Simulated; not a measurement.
A relaxation computed with an electronic-structure code, from input to last step.

```yaml
crystal:
  lattice:
    - [4.3798674284, 0.0, 0.0]
    - [-2.1899337142, 3.7930764582, 0.0]
    - [0.0, 0.0, 7.2111994728]
  atoms:
    - { symbol: Ga, position: [0.6666666667, 0.3333333333, 0.5005196973] }
    - { symbol: Ga, position: [0.3333333333, 0.6666666667, 0.0005196973] }
    - { symbol: Sb, position: [0.6666666667, 0.3333333333, 0.8744803027] }
    - { symbol: Sb, position: [0.3333333333, 0.6666666667, 0.3744803027] }
basis:
  ecutwfc: 420
kpoints:
  mp_grid: { grid: [12, 12, 6] }
hamiltonian:
  xc: pbe
scf:
  occupations: { method: gaussian, width: 0.1 }
output:
  forces: true
  stress: true
  eigenvalues: true
  write_density: true
  write_potential: true
  elf: true
  volumetric_format: npy
relax:
  adjacent_minimum: "off"
  f_tol: 0.01
  max_steps: 60
  cell: { stress_tol: 0.1 }
```

```bash
dft run input.yaml --threads 1 --pin off --max-ram 2560MiB --backend cpu --events-out ev --progress --plain --runs-dir out
```

All numbers below come from an electronic-structure code, DFT PBE, scalar-relativistic, plane waves, PAW.

Of 4 frames 3 are shown, positions in Å and forces in eV/Å; the SCF threshold varies from step to step. Steps run on the plane waves of an earlier cell, with a Pulay correction in the pressure. The basis is chosen afresh for the last frame, the zero of the energies, and at times for earlier ones too; energy and pressure step there, also at an unchanged geometry.

```xyz
4
Lattice="4.3799 0.0000 0.0000 -2.1899 3.7931 0.0000 0.0000 0.0000 7.2112" Properties=species:S:1:pos:R:3:forces:R:3 pbc="T T T" step=1 free_energy_over_end_meV_per_atom=0.02 pressure_GPa=0.02
Ga    2.1899    1.2644    3.6093    0.0000    0.0000   -0.0158
Ga    0.0000    2.5287    0.0037    0.0000    0.0000   -0.0158
Sb    2.1899    1.2644    6.3061    0.0000    0.0000    0.0158
Sb    0.0000    2.5287    2.7005    0.0000    0.0000    0.0158
4
Lattice="4.3785 0.0000 0.0000 -2.1892 3.7919 0.0000 0.0000 0.0000 7.2218" Properties=species:S:1:pos:R:3:forces:R:3 pbc="T T T" step=2 free_energy_over_end_meV_per_atom=0.01 pressure_GPa=-0.01
Ga    2.1892    1.2640    3.6137    0.0000    0.0000    0.0103
Ga    0.0000    2.5279    0.0028    0.0000    0.0000    0.0103
Sb    2.1892    1.2640    6.3163    0.0000    0.0000   -0.0103
Sb    0.0000    2.5279    2.7054    0.0000    0.0000   -0.0103
4
Lattice="4.3785 0.0000 0.0000 -2.1893 3.7919 0.0000 0.0000 0.0000 7.2196" Properties=species:S:1:pos:R:3:forces:R:3 pbc="T T T" step=4 free_energy_over_end_meV_per_atom=0.00 pressure_GPa=0.00
Ga    2.1893    1.2640    3.6133    0.0000    0.0000   -0.0015
Ga    0.0000    2.5279    0.0035    0.0000    0.0000   -0.0015
Sb    2.1893    1.2640    6.3137    0.0000    0.0000    0.0015
Sb    0.0000    2.5279    2.7039    0.0000    0.0000    0.0015
```

Time: 4.4 min on 1 thread of Arm Neoverse N1, on a shared host, peak memory 0.53 GiB.